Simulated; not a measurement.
# MoS2: a point defect seen from the nuclei (Ga on a Mo site)

Wanted: the field gradients around Ga on a Mo site in MoS2, cell charge -1, before and after the neighbours move. The cell is a supercell built from an entry of the Crystallography Open Database (COD). Planned: a single point, then a relaxation, then r2SCAN.

Program: an electronic-structure code. Level of theory: DFT, PBE, plane-wave PAW, default files, scalar-relativistic, as far as a step names no other. These are calculated values, not measurements.

## 1. The starting structure

The structure is hexagonal, space group P-6m2 (No. 187). The conventional cell has a = 9.507 Å, b = 9.507 Å, c = 12.324 Å, α = 90.00°, β = 90.00°, γ = 120.00°. Ga (site symmetry -6m2) is surrounded by 6 S at 2.41 Å. Around Mo (site symmetry m) lie 6 S at 2.41 Å. Mo (site symmetry -6m2) is surrounded by 6 S at 2.41 Å. Mo (site symmetry mm2) has 6 S at 2.41 Å as nearest neighbours. S (site symmetry 3m) has 3 Mo at 2.41 Å as nearest neighbours. Only part of the 14 independent sites is listed.

As a file:

```
CELL_PARAMETERS angstrom
9.50700 0.00000 0.00000
-4.75350 8.23330 0.00000
0.00000 0.00000 12.32400
ATOMIC_POSITIONS crystal
Ga 0.11111 0.22222 0.25000
Mo 0.11111 0.55556 0.25000
Mo 0.11111 0.88889 0.25000
Mo 0.44444 0.22222 0.25000
Mo 0.44444 0.55556 0.25000
Mo 0.44444 0.88889 0.25000
Mo 0.77778 0.22222 0.25000
Mo 0.77778 0.55556 0.25000
Mo 0.77778 0.88889 0.25000
Mo 0.22222 0.11111 0.75000
Mo 0.22222 0.44444 0.75000
Mo 0.22222 0.77778 0.75000
Mo 0.55556 0.11111 0.75000
Mo 0.55556 0.44444 0.75000
Mo 0.55556 0.77778 0.75000
Mo 0.88889 0.11111 0.75000
Mo 0.88889 0.44444 0.75000
Mo 0.88889 0.77778 0.75000
S 0.11111 0.22222 0.62300
S 0.11111 0.55556 0.62300
S 0.11111 0.88889 0.62300
S 0.44444 0.22222 0.62300
S 0.44444 0.55556 0.62300
S 0.44444 0.88889 0.62300
S 0.77778 0.22222 0.62300
S 0.77778 0.55556 0.62300
S 0.77778 0.88889 0.62300
S 0.22222 0.11111 0.12300
S 0.22222 0.44444 0.12300
S 0.22222 0.77778 0.12300
S 0.55556 0.11111 0.12300
S 0.55556 0.44444 0.12300
S 0.55556 0.77778 0.12300
S 0.88889 0.11111 0.12300
S 0.88889 0.44444 0.12300
S 0.88889 0.77778 0.12300
S 0.11111 0.22222 0.87700
S 0.11111 0.55556 0.87700
S 0.11111 0.88889 0.87700
S 0.44444 0.22222 0.87700
S 0.44444 0.55556 0.87700
S 0.44444 0.88889 0.87700
S 0.77778 0.22222 0.87700
S 0.77778 0.55556 0.87700
S 0.77778 0.88889 0.87700
S 0.22222 0.11111 0.37700
S 0.22222 0.44444 0.37700
S 0.22222 0.77778 0.37700
S 0.55556 0.11111 0.37700
S 0.55556 0.44444 0.37700
S 0.55556 0.77778 0.37700
S 0.88889 0.11111 0.37700
S 0.88889 0.44444 0.37700
S 0.88889 0.77778 0.37700
```

Atom 1 of the input is the impurity.

## 2. First run, atoms as given

The input, input.yaml:

```yaml
crystal:
  lattice:
    - [9.507, 0.0, 0.0]
    - [-4.7535, 8.2333035138, 0.0]
    - [0.0, 0.0, 12.324]
  atoms:
    - { symbol: Ga, position: [0.1111111111, 0.2222222222, 0.25] }
    - { symbol: Mo, position: [0.1111111111, 0.5555555556, 0.25] }
    - { symbol: Mo, position: [0.1111111111, 0.8888888889, 0.25] }
    - { symbol: Mo, position: [0.4444444444, 0.2222222222, 0.25] }
    - { symbol: Mo, position: [0.4444444444, 0.5555555556, 0.25] }
    - { symbol: Mo, position: [0.4444444444, 0.8888888889, 0.25] }
    - { symbol: Mo, position: [0.7777777778, 0.2222222222, 0.25] }
    - { symbol: Mo, position: [0.7777777778, 0.5555555556, 0.25] }
    - { symbol: Mo, position: [0.7777777778, 0.8888888889, 0.25] }
    - { symbol: Mo, position: [0.2222222222, 0.1111111111, 0.75] }
    - { symbol: Mo, position: [0.2222222222, 0.4444444444, 0.75] }
    - { symbol: Mo, position: [0.2222222222, 0.7777777778, 0.75] }
    - { symbol: Mo, position: [0.5555555556, 0.1111111111, 0.75] }
    - { symbol: Mo, position: [0.5555555556, 0.4444444444, 0.75] }
    - { symbol: Mo, position: [0.5555555556, 0.7777777778, 0.75] }
    - { symbol: Mo, position: [0.8888888889, 0.1111111111, 0.75] }
    - { symbol: Mo, position: [0.8888888889, 0.4444444444, 0.75] }
    - { symbol: Mo, position: [0.8888888889, 0.7777777778, 0.75] }
    - { symbol: S, position: [0.1111111111, 0.2222222222, 0.623] }
    - { symbol: S, position: [0.1111111111, 0.5555555556, 0.623] }
    - { symbol: S, position: [0.1111111111, 0.8888888889, 0.623] }
    - { symbol: S, position: [0.4444444444, 0.2222222222, 0.623] }
    - { symbol: S, position: [0.4444444444, 0.5555555556, 0.623] }
    - { symbol: S, position: [0.4444444444, 0.8888888889, 0.623] }
    - { symbol: S, position: [0.7777777778, 0.2222222222, 0.623] }
    - { symbol: S, position: [0.7777777778, 0.5555555556, 0.623] }
    - { symbol: S, position: [0.7777777778, 0.8888888889, 0.623] }
    - { symbol: S, position: [0.2222222222, 0.1111111111, 0.123] }
    - { symbol: S, position: [0.2222222222, 0.4444444444, 0.123] }
    - { symbol: S, position: [0.2222222222, 0.7777777778, 0.123] }
    - { symbol: S, position: [0.5555555556, 0.1111111111, 0.123] }
    - { symbol: S, position: [0.5555555556, 0.4444444444, 0.123] }
    - { symbol: S, position: [0.5555555556, 0.7777777778, 0.123] }
    - { symbol: S, position: [0.8888888889, 0.1111111111, 0.123] }
    - { symbol: S, position: [0.8888888889, 0.4444444444, 0.123] }
    - { symbol: S, position: [0.8888888889, 0.7777777778, 0.123] }
    - { symbol: S, position: [0.1111111111, 0.2222222222, 0.877] }
    - { symbol: S, position: [0.1111111111, 0.5555555556, 0.877] }
    - { symbol: S, position: [0.1111111111, 0.8888888889, 0.877] }
    - { symbol: S, position: [0.4444444444, 0.2222222222, 0.877] }
    - { symbol: S, position: [0.4444444444, 0.5555555556, 0.877] }
    - { symbol: S, position: [0.4444444444, 0.8888888889, 0.877] }
    - { symbol: S, position: [0.7777777778, 0.2222222222, 0.877] }
    - { symbol: S, position: [0.7777777778, 0.5555555556, 0.877] }
    - { symbol: S, position: [0.7777777778, 0.8888888889, 0.877] }
    - { symbol: S, position: [0.2222222222, 0.1111111111, 0.377] }
    - { symbol: S, position: [0.2222222222, 0.4444444444, 0.377] }
    - { symbol: S, position: [0.2222222222, 0.7777777778, 0.377] }
    - { symbol: S, position: [0.5555555556, 0.1111111111, 0.377] }
    - { symbol: S, position: [0.5555555556, 0.4444444444, 0.377] }
    - { symbol: S, position: [0.5555555556, 0.7777777778, 0.377] }
    - { symbol: S, position: [0.8888888889, 0.1111111111, 0.377] }
    - { symbol: S, position: [0.8888888889, 0.4444444444, 0.377] }
    - { symbol: S, position: [0.8888888889, 0.7777777778, 0.377] }
total_charge: -1
kpoints:
  mp_grid: { grid: [3, 3, 2] }
scf:
  occupations: { method: fermi_dirac, width: 0.01 }
hamiltonian:
  xc: pbe
  pseudopotentials: { kind: paw }
output:
  forces: true
  stress: true
  populations: true
  efg:
    quadrupole_moments_barn: { Ga: 0.107, Mo: -0.022, S: -0.0694 }
    contact_densities: true
```

The run is started by

```
$ dft run input.yaml --threads 4 --pin off --max-ram 8192MiB --backend cpu --events-out ev --progress --plain --runs-dir out
```

Output:

```text
Warning: RAYON_NUM_THREADS=4 ignored (pool sized by the plan → 4); use --threads N
Mo: output.efg is read without spin–orbit coupling, which moves field gradients at and beside such atoms by some per cent and up to a factor of two; PAW files take it under magnetization.noncollinear and magnetization.spin_orbit
Engine: dft, x86_64-unknown-linux-gnu
Pseudopotentials: kind: paw
Pseudopotential: Ga, paw, valence charge 13, recommended cutoff 420 eV (normal), Ga.paw
Pseudopotential: Mo, paw, valence charge 14, recommended cutoff 420 eV (normal), Mo.paw
Pseudopotential: S, paw, valence charge 6, recommended cutoff 420 eV (normal), S.paw
Functional definition: PBE
  parameter kappa = 0.804
  parameter beta = 0.06672455060314922
  exchange = pbe_x(kappa = kappa, mu = beta*pi^2/3)
  correlation = pbe_c(beta = beta)
Crystal: 54 atoms, lattice volume = 964.649 Å³
Basis set: ecut = 420 eV, 18809 PW (Γ), exchange–correlation on 128×128×180 points (8 copies of the dense FFT grid, shifted against one another)
Bands: 288, of which v1, the nominal top of the filled ones, is band 234 counted from 1 (233 counted from 0)
Symmetry: 12 space group operations
Space group: P-6m2 (ITA 187), of the structure as read, at distance tolerance 9.9e-5 Å
k-points: 6 of 18 (time reversal used)
Non-local potential: Ga, projectors of the file, l = 0: 2, l = 1: 2, l = 2: 3, l = 3: 1
Non-local potential: Mo, projectors of the file, l = 0: 3, l = 1: 2, l = 2: 2, l = 3: 1
Non-local potential: S, projectors of the file, l = 0: 2, l = 1: 2, l = 2: 2
PAW form: soft (Blöchl's): semilocal exchange-correlation on the pseudo side does not see the compensation charge
PAW one-centre angular grid: Ga, 590 points (default); XC on 64 Gauss nodes
PAW one-centre angular grid: Mo, 590 points (default); XC on 64 Gauss nodes
PAW one-centre angular grid: S, 110 points (default); XC on 64 Gauss nodes
Initial density: superposition of atomic densities (neutral atoms scaled as one to the charged cell's electrons: chi_scale 0, normalization atom), corrected by the library's trained network
Initial wavefunctions: pseudopotential atomic-orbital guess
Functional: x = pbe(κ = 0.804, μ = 0.2195149727645171), c = pbe(β = 0.06672455060314922)
SCF iter   1: F=—  HF=-120541.491917 eV  |F-HF|=—  |Δ(HF+E_count)|=         —  Δρ=1.09e-2  dr2=3.39e0  ethr=1.77e-3  ⟨swp⟩=6.0  Hψ=6538  notcnv=0  defer=1
preconditioner: auto → LDOS  [metal: Δε(μ)=0.018 eV  Ē_g=8.084 eV  σ=0.010 eV  W_gap=0.36  n_scr=224 (ndim 8)  ℏωp=21.8 eV  f_vac=0.016  D(μ)=11.74/eV (n_scr^D=52)  β→1.0]
SCF iter   2: F=—  HF=-120546.288461 eV  |F-HF|=—  |Δ(HF+E_count)|=    4.80e0  Δρ=3.62e-2  dr2=4.55e1  ethr=7.24e-4  ⟨swp⟩=3.7  Hψ=3682  notcnv=0  defer=270  recentre
SCF iter   3: F=—  HF=-120541.194463 eV  |F-HF|=—  |Δ(HF+E_count)|=    5.09e0  Δρ=5.96e-3  dr2=9.00e-1  ethr=7.24e-4  ⟨swp⟩=3.3  Hψ=3894  notcnv=0  defer=214
[... 9 lines left out ...]
SCF iter  13: F=—  HF=-120541.101185 eV  |F-HF|=—  |Δ(HF+E_count)|=   5.72e-8  Δρ=7.96e-6  dr2=9.64e-7  ethr=9.25e-10  ⟨swp⟩=2.0  Hψ=2427  notcnv=0  defer=268
SCF iter  14: F=—  HF=-120541.101185 eV  |F-HF|=—  |Δ(HF+E_count)|=   8.64e-8  Δρ=4.24e-6  dr2=1.82e-7  ethr=2.06e-10  ⟨swp⟩=2.0  Hψ=2367  notcnv=0  defer=268
SCF iter  15: F=-120541.101185 eV  HF=-120541.101185 eV  |F-HF|=4.03e-8  |Δ(HF+E_count)|=   4.44e-9  Δρ=2.14e-6  dr2=6.01e-8  ethr=2.14e-11  ⟨swp⟩=10.2  Hψ=8126  notcnv=0
SCF 1 converged in 15 iterations: F = -120541.101185 eV  dr2 = 6.01e-8
SCF converged after 15 iterations
Free energy (F): -120541.101185 eV
Harris-Foulkes:  -120541.101185 eV  (|F-HF|=4.03e-8)
Internal energy: -120541.097429 eV  (E = F + TS)
E sigma→0 (E₀):  -120541.099307 eV
Entropy (-TS):   -0.003756 eV (-0.070 meV/atom)
Fermi energy:    10.830475 eV
--- Per-component energies (eV) ---
[... 15 lines left out ...]
--- Forces (eV/Å), atoms counted from 1 ---
  atom   1  Ga     0.00000000     0.00000000     0.00000000
  atom   2  Mo    -0.41035339     0.83931973     0.00000000
  atom   3  Mo     0.52169551    -0.77503633     0.00000000
  atom   4  Mo     0.93204890    -0.06428340     0.00000000
  atom   5  Mo     0.41035339     0.83931973     0.00000000
  atom   6  Mo     0.00000000    -0.00000000     0.00000000
[... 48 lines left out ...]
  max |Σ_I F_I| component: 5.83e-16 eV/Å
--- Stress (GPa, compression-positive) ---
        3.083685       0.000000       0.000000
        0.000000       3.083685       0.000000
        0.000000       0.000000       1.997775
  P = ⅓ Tr σ = 2.7217 GPa (27.217 kbar)
--- PAW observables at the nuclei: V_zz in 10²¹ V/m², potentials from the cell's mean, atoms counted from 1 ---
  atom   1  Ga V_zz =    -3.815002   η = 0.0000   by run symmetry: allowed   C_q = -9.8704 MHz
            electrostatic potential = -4133.647132 V   contact ρ = 187401.598970 e/Å³
  atom   2  Mo V_zz =    -9.451888   η = 0.2415   by run symmetry: allowed   C_q = +5.0280 MHz
            electrostatic potential = -6351.228723 V   contact ρ = 595254.762124 e/Å³
  atom   3  Mo V_zz =    -9.451888   η = 0.2415   by run symmetry: allowed   C_q = +5.0280 MHz
            electrostatic potential = -6351.228723 V   contact ρ = 595254.762124 e/Å³
  atom   4  Mo V_zz =    -9.451888   η = 0.2415   by run symmetry: allowed   C_q = +5.0280 MHz
            electrostatic potential = -6351.228723 V   contact ρ = 595254.762122 e/Å³
  atom   5  Mo V_zz =    -9.451888   η = 0.2415   by run symmetry: allowed   C_q = +5.0280 MHz
            electrostatic potential = -6351.228723 V   contact ρ = 595254.762124 e/Å³
  atom   6  Mo V_zz =    -7.069719   η = 0.0000   by run symmetry: allowed   C_q = +3.7608 MHz
            electrostatic potential = -6351.136309 V   contact ρ = 595255.590514 e/Å³
  atom   7  Mo V_zz =    -9.451888   η = 0.2415   by run symmetry: allowed   C_q = +5.0280 MHz
            electrostatic potential = -6351.228723 V   contact ρ = 595254.762122 e/Å³
  atom   8  Mo V_zz =    -7.896803   η = 0.0000   by run symmetry: allowed   C_q = +4.2008 MHz
            electrostatic potential = -6351.106207 V   contact ρ = 595254.451519 e/Å³
  atom   9  Mo V_zz =    -9.451888   η = 0.2415   by run symmetry: allowed   C_q = +5.0280 MHz
            electrostatic potential = -6351.228723 V   contact ρ = 595254.762124 e/Å³
  atom  10  Mo V_zz =    -7.641500   η = 0.0026   by run symmetry: allowed   C_q = +4.0650 MHz
            electrostatic potential = -6350.778568 V   contact ρ = 595254.559514 e/Å³
  atom  11  Mo V_zz =    -7.641500   η = 0.0026   by run symmetry: allowed   C_q = +4.0650 MHz
            electrostatic potential = -6350.778568 V   contact ρ = 595254.559512 e/Å³
  atom  12  Mo V_zz =    -7.563210   η = 0.0067   by run symmetry: allowed   C_q = +4.0233 MHz
            electrostatic potential = -6350.778061 V   contact ρ = 595254.540895 e/Å³
  atom  13  Mo V_zz =    -7.563210   η = 0.0067   by run symmetry: allowed   C_q = +4.0233 MHz
            electrostatic potential = -6350.778061 V   contact ρ = 595254.540894 e/Å³
  atom  14  Mo V_zz =    -7.565110   η = 0.0139   by run symmetry: allowed   C_q = +4.0243 MHz
            electrostatic potential = -6350.778726 V   contact ρ = 595254.496675 e/Å³
  atom  15  Mo V_zz =    -7.563210   η = 0.0067   by run symmetry: allowed   C_q = +4.0233 MHz
            electrostatic potential = -6350.778061 V   contact ρ = 595254.540895 e/Å³
  atom  16  Mo V_zz =    -7.641500   η = 0.0026   by run symmetry: allowed   C_q = +4.0650 MHz
            electrostatic potential = -6350.778568 V   contact ρ = 595254.559514 e/Å³
  atom  17  Mo V_zz =    -7.565110   η = 0.0139   by run symmetry: allowed   C_q = +4.0243 MHz
            electrostatic potential = -6350.778726 V   contact ρ = 595254.496675 e/Å³
  atom  18  Mo V_zz =    -7.565110   η = 0.0139   by run symmetry: allowed   C_q = +4.0243 MHz
            electrostatic potential = -6350.778726 V   contact ρ = 595254.496676 e/Å³
  atom  19  S  V_zz =    -5.353342   η = 0.0000   by run symmetry: allowed   C_q = +8.9834 MHz
            electrostatic potential = -1636.353416 V   contact ρ = 19771.791366 e/Å³
  atom  20  S  V_zz =    -5.255646   η = 0.0039   by run symmetry: allowed   C_q = +8.8194 MHz
            electrostatic potential = -1636.334765 V   contact ρ = 19771.673988 e/Å³
  atom  21  S  V_zz =    -5.255646   η = 0.0039   by run symmetry: allowed   C_q = +8.8194 MHz
            electrostatic potential = -1636.334765 V   contact ρ = 19771.673988 e/Å³
  atom  22  S  V_zz =    -5.255646   η = 0.0039   by run symmetry: allowed   C_q = +8.8194 MHz
            electrostatic potential = -1636.334765 V   contact ρ = 19771.673988 e/Å³
  atom  23  S  V_zz =    -5.255646   η = 0.0039   by run symmetry: allowed   C_q = +8.8194 MHz
            electrostatic potential = -1636.334765 V   contact ρ = 19771.673988 e/Å³
  atom  24  S  V_zz =    -5.221075   η = 0.0000   by run symmetry: allowed   C_q = +8.7614 MHz
            electrostatic potential = -1636.330624 V   contact ρ = 19771.599559 e/Å³
  atom  25  S  V_zz =    -5.255646   η = 0.0039   by run symmetry: allowed   C_q = +8.8194 MHz
            electrostatic potential = -1636.334765 V   contact ρ = 19771.673988 e/Å³
  atom  26  S  V_zz =    -5.225889   η = 0.0000   by run symmetry: allowed   C_q = +8.7695 MHz
            electrostatic potential = -1636.328304 V   contact ρ = 19771.534979 e/Å³
  atom  27  S  V_zz =    -5.255646   η = 0.0039   by run symmetry: allowed   C_q = +8.8194 MHz
            electrostatic potential = -1636.334765 V   contact ρ = 19771.673988 e/Å³
  atom  28  S  V_zz =    -4.395349   η = 0.6895   by run symmetry: allowed   C_q = +7.3758 MHz
            electrostatic potential = -1637.225331 V   contact ρ = 19771.298783 e/Å³
  atom  29  S  V_zz =    -4.395349   η = 0.6895   by run symmetry: allowed   C_q = +7.3758 MHz
            electrostatic potential = -1637.225331 V   contact ρ = 19771.298783 e/Å³
  atom  30  S  V_zz =    -4.634800   η = 0.0121   by run symmetry: allowed   C_q = +7.7776 MHz
            electrostatic potential = -1636.710402 V   contact ρ = 19771.302167 e/Å³
  atom  31  S  V_zz =    -4.634800   η = 0.0121   by run symmetry: allowed   C_q = +7.7776 MHz
            electrostatic potential = -1636.710402 V   contact ρ = 19771.302167 e/Å³
  atom  32  S  V_zz =    -5.218128   η = 0.1665   by run symmetry: allowed   C_q = +8.7565 MHz
            electrostatic potential = -1636.648147 V   contact ρ = 19771.164566 e/Å³
  atom  33  S  V_zz =    -4.634800   η = 0.0121   by run symmetry: allowed   C_q = +7.7776 MHz
            electrostatic potential = -1636.710402 V   contact ρ = 19771.302167 e/Å³
  atom  34  S  V_zz =    -4.395349   η = 0.6895   by run symmetry: allowed   C_q = +7.3758 MHz
            electrostatic potential = -1637.225331 V   contact ρ = 19771.298783 e/Å³
  atom  35  S  V_zz =    -5.218128   η = 0.1665   by run symmetry: allowed   C_q = +8.7565 MHz
            electrostatic potential = -1636.648147 V   contact ρ = 19771.164566 e/Å³
  atom  36  S  V_zz =    -5.218128   η = 0.1665   by run symmetry: allowed   C_q = +8.7565 MHz
            electrostatic potential = -1636.648147 V   contact ρ = 19771.164566 e/Å³
  atom  37  S  V_zz =    -5.353342   η = 0.0000   by run symmetry: allowed   C_q = +8.9834 MHz
            electrostatic potential = -1636.353416 V   contact ρ = 19771.791366 e/Å³
  atom  38  S  V_zz =    -5.255646   η = 0.0039   by run symmetry: allowed   C_q = +8.8194 MHz
            electrostatic potential = -1636.334765 V   contact ρ = 19771.673988 e/Å³
  atom  39  S  V_zz =    -5.255646   η = 0.0039   by run symmetry: allowed   C_q = +8.8194 MHz
            electrostatic potential = -1636.334765 V   contact ρ = 19771.673988 e/Å³
  atom  40  S  V_zz =    -5.255646   η = 0.0039   by run symmetry: allowed   C_q = +8.8194 MHz
            electrostatic potential = -1636.334765 V   contact ρ = 19771.673988 e/Å³
  atom  41  S  V_zz =    -5.255646   η = 0.0039   by run symmetry: allowed   C_q = +8.8194 MHz
            electrostatic potential = -1636.334765 V   contact ρ = 19771.673988 e/Å³
  atom  42  S  V_zz =    -5.221075   η = 0.0000   by run symmetry: allowed   C_q = +8.7614 MHz
            electrostatic potential = -1636.330624 V   contact ρ = 19771.599559 e/Å³
  atom  43  S  V_zz =    -5.255646   η = 0.0039   by run symmetry: allowed   C_q = +8.8194 MHz
            electrostatic potential = -1636.334765 V   contact ρ = 19771.673988 e/Å³
  atom  44  S  V_zz =    -5.225889   η = 0.0000   by run symmetry: allowed   C_q = +8.7695 MHz
            electrostatic potential = -1636.328304 V   contact ρ = 19771.534979 e/Å³
  atom  45  S  V_zz =    -5.255646   η = 0.0039   by run symmetry: allowed   C_q = +8.8194 MHz
            electrostatic potential = -1636.334765 V   contact ρ = 19771.673988 e/Å³
  atom  46  S  V_zz =    -4.395349   η = 0.6895   by run symmetry: allowed   C_q = +7.3758 MHz
            electrostatic potential = -1637.225331 V   contact ρ = 19771.298783 e/Å³
  atom  47  S  V_zz =    -4.395349   η = 0.6895   by run symmetry: allowed   C_q = +7.3758 MHz
            electrostatic potential = -1637.225331 V   contact ρ = 19771.298783 e/Å³
  atom  48  S  V_zz =    -4.634800   η = 0.0121   by run symmetry: allowed   C_q = +7.7776 MHz
            electrostatic potential = -1636.710402 V   contact ρ = 19771.302167 e/Å³
  atom  49  S  V_zz =    -4.634800   η = 0.0121   by run symmetry: allowed   C_q = +7.7776 MHz
            electrostatic potential = -1636.710402 V   contact ρ = 19771.302167 e/Å³
  atom  50  S  V_zz =    -5.218128   η = 0.1665   by run symmetry: allowed   C_q = +8.7565 MHz
            electrostatic potential = -1636.648147 V   contact ρ = 19771.164566 e/Å³
  atom  51  S  V_zz =    -4.634800   η = 0.0121   by run symmetry: allowed   C_q = +7.7776 MHz
            electrostatic potential = -1636.710402 V   contact ρ = 19771.302167 e/Å³
  atom  52  S  V_zz =    -4.395349   η = 0.6895   by run symmetry: allowed   C_q = +7.3758 MHz
            electrostatic potential = -1637.225331 V   contact ρ = 19771.298783 e/Å³
  atom  53  S  V_zz =    -5.218128   η = 0.1665   by run symmetry: allowed   C_q = +8.7565 MHz
            electrostatic potential = -1636.648147 V   contact ρ = 19771.164566 e/Å³
  atom  54  S  V_zz =    -5.218128   η = 0.1665   by run symmetry: allowed   C_q = +8.7565 MHz
            electrostatic potential = -1636.648147 V   contact ρ = 19771.164566 e/Å³
--- Band table (eV; the first three rows and the last of 6) ---
[... 4 lines left out ...]
--- Löwdin populations: 54 sites ---
  site symbol       q [e]
[... 54 lines left out ...]
  spilling = 0.007637 (of n_electrons = 468.000000)
```

Wall time 1.8 min (4 threads of Intel Xeon Platinum 8259CL at 2.50GHz (Skylake/Cascade Lake), shared host); peak memory 5.3 GiB.

The run ends with no gap over 0.1 eV on the mesh, largest force 0.934 eV/Å, pressure 2.7 GPa.

Like atoms gathered into sites: 11 of 14, those nearest the defect, the farthest of each element and the two largest gradients.

```csv
site,atoms,distance from the defect (Å),V_zz (10²¹ V/m²),η,C_Q (MHz)
Ga,1,0.00,-3.82,0.00,-9.87 (⁷¹Ga)
S28,"28, 29, 34, 46, …",2.41,-4.40,0.69,7.38 (³³S)
Mo2,"2, 3, 4, 5, …",3.17,-9.45,0.24,5.03 (⁹⁵Mo)
S32,"32, 35, 36, 50, …",3.98,-5.22,0.17,8.76 (³³S)
S19,"19, 37",4.60,-5.35,0.00,8.98 (³³S)
S30,"30, 31, 33, 48, …",5.09,-4.63,0.01,7.78 (³³S)
Mo6,6,5.49,-7.07,0.00,3.76 (⁹⁵Mo)
Mo8,8,5.49,-7.90,0.00,4.20 (⁹⁵Mo)
S20,"20, 21, 22, 23, …",5.58,-5.26,0.00,8.82 (³³S)
S26,"26, 44",7.16,-5.23,0.00,8.77 (³³S)
Mo12,"12, 13, 15",7.84,-7.56,0.01,4.02 (⁹⁵Mo)
```

Conventions: |V_zz| ≥ |V_yy| ≥ |V_xx|, η = (V_xx − V_yy)/V_zz, C_Q = eQV_zz/h. Nuclear quadrupole moments: year-2017 set (Pyykkö).

Direction of the V_zz axis (Cartesian unit vector):

```csv
site,atom,x,y,z
Ga,1,0.00,0.00,1.00
Mo2,2,0.00,0.00,1.00
Mo6,6,0.00,0.00,1.00
Mo8,8,0.00,0.00,1.00
Mo10,10,0.00,0.00,1.00
Mo12,12,0.00,0.00,1.00
Mo14,14,0.00,0.00,1.00
S19,19,0.00,0.00,1.00
S20,20,0.01,0.00,1.00
S24,24,0.00,0.00,1.00
```

(Part 1 of 3 ends here.)
